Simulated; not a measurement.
A plane-wave DFT run (scalar-relativistic PAW potentials unless the input names others): input and command.

```yaml
crystal:
  lattice:
    - [0.0, 2.035, 2.035]
    - [2.035, 0.0, 2.035]
    - [2.035, 2.035, 0.0]
  atoms:
    - { symbol: Xx, position: [0.0, 0.0, 0.0] }
basis:
  ecutwfc: 420
kpoints:
  mp_grid: { grid: [18, 18, 18] }
hamiltonian:
  xc: pbe
scf:
  occupations: { method: gaussian, width: 0.1 }
  max_iter: 75
output:
  forces: true
  eigenvalues: true
  stress: true
```

```bash
dft run input.yaml --threads 1 --pin off --max-ram 2560MiB --backend cpu --events-out ev --progress --plain --runs-dir out
```

**Question.** Will this input run?

**Answer.** The program refuses it, because of an unknown element (crystal.atoms[0].symbol: "Au" → "Xx"). With the sound run's settings it is accepted.

Abridged log:
```
Error: YAML parse error: error: line 7 column 17: `Xx` is not an element symbol (H … Og, case-exact)
 --> <input>:7:17
  |
5 |     - [2.035, 2.035, 0.0]
6 |   atoms:
7 |     - { symbol: Xx, position: [0.0, 0.0, 0.0] }
  |                 ^ `Xx` is not an element symbol (H … Og, case-exact)
8 | basis:
9 |   ecutwfc: 420
  |
```